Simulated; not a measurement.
# How the vibrations of MnHg change with volume

Theory: DFT PBEsol, scalar-relativistic, plane waves, PAW. Plane waves to 420 eV; Γ-centred k mesh 12×12×12; Gaussian smearing of 0.20 eV. Collinear spin, site moments 3.7, 0.0 μB. Phonons by linear response, acoustic sum rule imposed.

Equilibrium structure at this level:
```
Mn Hg
1.0
     3.24067    0.00000    0.00000
     0.00000    3.24067    0.00000
     0.00000    0.00000    3.24090
Mn Hg
1 1
Direct
  0.50000 0.50000 0.50000
  0.00000 0.00000 0.00000
```

In a metal, frequencies depend on the k mesh and the smearing, soft modes most. Spin–orbit coupling is left out, which matters for heavy elements.

Cells at 0.98 and 1.02 times the equilibrium volume were relaxed in shape and atoms as far as symmetry leaves them free; γ = −d ln ν / d ln V, modes matched by rank.

Question: Give the optical frequencies at Γ (cm⁻¹) at the three volumes and the mode Grüneisen parameters.

Answer:
```csv
0.98 V,V,1.02 V,γ,degeneracy
166,158,151,2.42,3
```

Question: What pressures hold the two strained cells, and what bulk modulus follows?

Answer: 2.06 GPa at 0.98 V and -1.74 GPa at 1.02 V, so B = −dP/d ln V ≈ 95 GPa.

Wall times, where recorded: PBEsol fixed-volume relaxation (2 runs, 2 atoms), 40 to 41 s each; PBEsol cell relaxation (2 atoms), 80 s; PBEsol phonon run (3 runs), 3.5 to 3.8 min each. They ran on one thread of Arm Neoverse V1 or Arm Neoverse V2. Each time covers all that its run computed. The hosts were shared, and the program was a development build.
